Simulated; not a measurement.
From input file to script: SnS, space group Cmcm.

```yaml
crystal:
  lattice:
    - [2.074, -5.74, 0.0]
    - [2.074, 5.74, 0.0]
    - [0.0, 0.0, 4.177]
  atoms:
    - { symbol: Sn, position: [0.8800000000000001, 0.11999999999999993, 0.25] }
    - { symbol: Sn, position: [0.12000000000000001, 0.88, 0.75] }
    - { symbol: S, position: [0.651, 0.349, 0.25] }
    - { symbol: S, position: [0.349, 0.651, 0.75] }
  supercell: [1, 1, 2]
kpoints:
  mp_grid:
    grid: [2, 2, 1]
hamiltonian:
  xc: lda
  pseudopotentials:
    kind: paw
scf:
  occupations:
    method: fermi_dirac
    width: 0.1
md:
  timestep: 1.0
  n_steps: 25
  ensemble: nvt_nose_hoover
  temperature: 2000.0
  nose_hoover:
    tau: 100.0
  initial_velocities: maxwell_boltzmann
  seed: 133
```

Script `md.py`:
```python
# -*- coding: utf-8 -*-
"""Short molecular dynamics of SnS."""

import json

import dft as az
import numpy as np
from pymatgen.core import Lattice, Structure
from pymatgen.io.ase import AseAtomsAdaptor

pmg_structure = Structure(
    Lattice([(2.074, -5.74, 0.0), (2.074, 5.74, 0.0), (0.0, 0.0, 4.177)]),
    ["Sn", "Sn", "S", "S"],
    [
        (0.88, 0.12, 0.25),
        (0.12, 0.88, 0.75),
        (0.651, 0.349, 0.25),
        (0.349, 0.651, 0.75),
    ],
)
structure = az.Crystal.from_ase(AseAtomsAdaptor.get_atoms(pmg_structure))

# a coarse mesh keeps each step cheap
calculation = (
    structure.supercell(1, 1, 2).calculation()
    .functional("lda")
    .pseudopotentials("paw")
    .kpoints(2, 2, 1)
    .occupations("fermi_dirac", width=0.1)
    .md("nvt_nose_hoover", timestep=1.0, steps=25, temperature=2000, thermostat_time=100, initial_velocities="maxwell_boltzmann", seed=133)
)
done = calculation.run(events_out="sns.ndjson")
with open("sns.ndjson") as stream:
    events = [json.loads(line) for line in stream]
steps = [e["data"] for e in events if e["event"] == "md_step"]
data = done.report

for s in steps[::1]:
    print("%3d %7.1f fs  total %.4f eV  T %6.1f K" % (s["step"], s["time_fs"], s["lagrangian_ev"] + s["e_kin_ev"], s["temperature_k"]))

temperature = np.array([s["temperature_k"] for s in steps])
print(f"mean temperature of the second half {temperature[len(steps) // 2 :].mean():.1f} K")

with open("trajectory.xyz", "w") as handle:
    for s in steps[::5]:
        handle.write(f"{len(s['positions_ang'])}\nt = {s['time_fs']} fs\n")
        for site, xyz in zip(done.lattice.sites, s["positions_ang"]):
            handle.write("{} {:.4f} {:.4f} {:.4f}\n".format(site.symbol, *xyz))

print("last positions (A) and velocities (A/fs)")
for site, xyz, vel in zip(done.lattice.sites, steps[-1]["positions_ang"], steps[-1]["velocities_ang_fs"]):
    print(f"{site.symbol:2s}", " ".join(f"{v:8.4f}" for v in xyz), " ", " ".join(f"{v:9.5f}" for v in vel))
```

```console
$ python md.py
DeckWarning: md: disabling space-group detection — thermal motion breaks the input geometry's symmetry, so no spatial operation reduces the k-mesh or symmetrises the density; time reversal is kept, so that k and −k are solved as one point where they differ and the mesh holds both, and exact exchange and, on two spinor components, a DFT+U term hold to it where the run has them: on two components no moment then forms, and a state that bears one, which a typed moment (crystal.atoms[].spin; refused [...]
DeckWarning: basis.ecutwfc = 420 eV, auto-derived from the records' recommended cutoffs: set by Sn (normal level)
  0     0.0 fs  total -26996.3812 eV  T 2000.0 K
  1     1.0 fs  total -26996.3812 eV  T 2012.3 K
  2     2.0 fs  total -26996.3812 eV  T 2026.9 K
  3     3.0 fs  total -26996.3812 eV  T 2043.5 K
  4     4.0 fs  total -26996.3812 eV  T 2062.2 K
  5     5.0 fs  total -26996.3813 eV  T 2082.5 K
  6     6.0 fs  total -26996.3813 eV  T 2104.4 K
  7     7.0 fs  total -26996.3814 eV  T 2127.5 K
  8     8.0 fs  total -26996.3815 eV  T 2151.4 K
  9     9.0 fs  total -26996.3817 eV  T 2175.9 K
 10    10.0 fs  total -26996.3819 eV  T 2200.5 K
 11    11.0 fs  total -26996.3821 eV  T 2224.7 K
 12    12.0 fs  total -26996.3824 eV  T 2248.0 K
 13    13.0 fs  total -26996.3827 eV  T 2270.1 K
 14    14.0 fs  total -26996.3831 eV  T 2290.2 K
 15    15.0 fs  total -26996.3836 eV  T 2307.9 K
 16    16.0 fs  total -26996.3841 eV  T 2322.7 K
 17    17.0 fs  total -26996.3847 eV  T 2333.9 K
 18    18.0 fs  total -26996.3854 eV  T 2341.2 K
 19    19.0 fs  total -26996.3861 eV  T 2343.9 K
 20    20.0 fs  total -26996.3869 eV  T 2341.7 K
 21    21.0 fs  total -26996.3878 eV  T 2334.2 K
 22    22.0 fs  total -26996.3888 eV  T 2321.1 K
 23    23.0 fs  total -26996.3898 eV  T 2302.3 K
 24    24.0 fs  total -26996.3908 eV  T 2277.8 K
 25    25.0 fs  total -26996.3919 eV  T 2247.6 K
mean temperature of the second half 2310.4 K
last positions (A) and velocities (A/fs)
Sn   2.2387  -4.2801   1.0779     0.00684   0.00333   0.00153
Sn   2.2106   4.3748   3.2260     0.00526  -0.00025   0.00372
S    2.1064  -1.9418   0.9750    -0.00036  -0.00919  -0.00334
S    1.8732   1.8221   3.2928    -0.00804   0.00709   0.00464
Sn   1.9559  -4.4469   5.2096    -0.00464  -0.00232  -0.00050
Sn   2.0475   4.3309   7.3119    -0.00081  -0.00135   0.00023
S    1.8435  -1.8037   4.9496    -0.00834  -0.00705  -0.00929
S    1.8927   2.0023   7.0558    -0.00788   0.01132  -0.01044
```
(Warnings from the package without file and line, shortened.)

Notes:
- Total energies depend on the potentials; only differences at equal settings carry meaning. A total without «per atom» is that of the cell as typed.
- The k-point mesh is coarse, and energy and stress weren't tested for convergence.
- Of the deposited cell: it was measured well above room temperature.
- This is a high-temperature or high-pressure form, not the ambient phase.
- The starting cell is as deposited in a crystallographic database; the results hold for this polymorph, which needn't be the stable one.
- A small cell, a coarse mesh and a very short run: it shows the set-up and gives no equilibrium averages.
- Run time: 26 s on 1 thread of Arm Neoverse V2 (shared host), peak memory 0.55 GiB.

(A comment or docstring line of the script was reworded after the run, the code is as it ran; lines on the test bed's own set-up are left out of the output.)
